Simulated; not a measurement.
## HfRu: enthalpy against pressure

HfRu, Pm-3m, a = 3.209 Å. The structure is a COD entry; whether it is the stable form wasn't checked. The program: PBEsol, PAW, 420 eV, Γ-centred 14×14×14 mesh on 2 atoms, Gaussian smearing 0.10 eV; no spin polarisation. Cell and atoms are relaxed at each pressure, and no other structure is tried, so the rows at high pressure may lie past a change of phase. y is the enthalpy over the state at zero pressure; there V0 = 16.519 Å³/atom. The pressures are the targets, met within 0.07 GPa.

```tsv
P (GPa)	y (eV/atom)
-2.0	-0.2072
0.0	0.0000
2.0	0.2053
5.0	?
10.0	1.0084
20.0	1.9775
40.0	3.8229
```

Q: Fit y = c1 P + c2 P² + c3 P³ to the other rows, say what c1 and c2 mean, and predict the missing value.

A: Least squares on the rows shown. y = 0.10306 P − 0.00023136 P² + 1.1062×10⁻⁶ P³. Since dH/dP = V, c1 is V0: 0.10306 eV/GPa × 160.2 = 16.510 Å³ against 16.519; c2 = −V0/(2B0) gives B0 = 223 GPa, where a Birch–Murnaghan fit to the volumes of the same runs (not shown) gives 212 GPa: a cubic over this range folds the higher terms into c2. At P = 5.0 the fit asked for gives 0.5097 eV/atom. The run gave 0.5097 eV/atom, the same to the digits shown.

Spin–orbit coupling is left out, which can shift energies with elements as heavy as these.

Run times: 7 of the runs behind this (inputs of 2 atoms) took 4.5 to 29 s of wall time each (median 8 s), on one thread of AMD EPYC 9R45 (Zen 5) or Arm Neoverse V2. Of these: PBEsol cell relaxation, 29 s. The hosts were shared, so the times are rough. The program was a development build.
